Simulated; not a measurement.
**Cu3N: band structure with PBEsol**

Crystal: Cu3N.

```
Cu N
1.0
     3.80700    0.00000    0.00000
     0.00000    3.80700    0.00000
     0.00000    0.00000    3.80700
Cu N
3 1
Direct
  0.00000 0.00000 0.50000
  0.00000 0.50000 0.00000
  0.50000 0.00000 0.00000
  0.00000 0.00000 0.00000
```

| Property | Result |
| --- | --- |
| Program | unnamed code |
| Task | band structure |
| Functional | PBEsol |
| Potentials or basis | all-electron LAPW, scalar-relativistic |
| Cutoff | 410 eV (chosen from the basis error) |
| Basis error allowed | 0.002 eV/atom |
| k mesh | 7 × 7 × 7 |
| Occupations | fermi-dirac, width 0.05 eV |
| Spin | no spin polarisation |

| Item | Value |
| --- | --- |
| Pressure | -4.2 GPa |
| Band gap along the path | 0.12 eV, indirect (least direct gap 0.71 eV) |

Levels at the corners of the path, in eV from the valence-band top:
| point | band 28 | band 29 | band 30 | band 31 | band 32 | band 33 | band 34 | band 35 | band 36 | band 37 |
| --- | --- | --- | --- | --- | --- | --- | --- | --- | --- | --- |
| Γ | -2.36 | -1.82 | -1.82 | -1.82 | -1.79 | 1.00 | 5.23 | 5.23 | 6.53 | 6.53 |
| X | -2.35 | -2.19 | -1.82 | -1.42 | -1.42 | 1.54 | 3.30 | 6.70 | 7.15 | 7.15 |
| M | -2.43 | -2.14 | -1.07 | -1.07 | -0.70 | 0.12 | 3.50 | 4.81 | 4.81 | 8.13 |
| Γ | -2.36 | -1.82 | -1.82 | -1.82 | -1.79 | 1.00 | 5.23 | 5.23 | 6.53 | 6.53 |
| R | -1.87 | -1.87 | 0.00 | 0.00 | 0.00 | 0.71 | 0.71 | 0.71 | 6.06 | 8.00 |
| X | -2.35 | -2.19 | -1.82 | -1.42 | -1.42 | 1.54 | 3.30 | 6.70 | 7.15 | 7.15 |

Wall time 17 s on 2 threads of Arm Neoverse V2, on a shared host, peak memory 0.37 GiB.
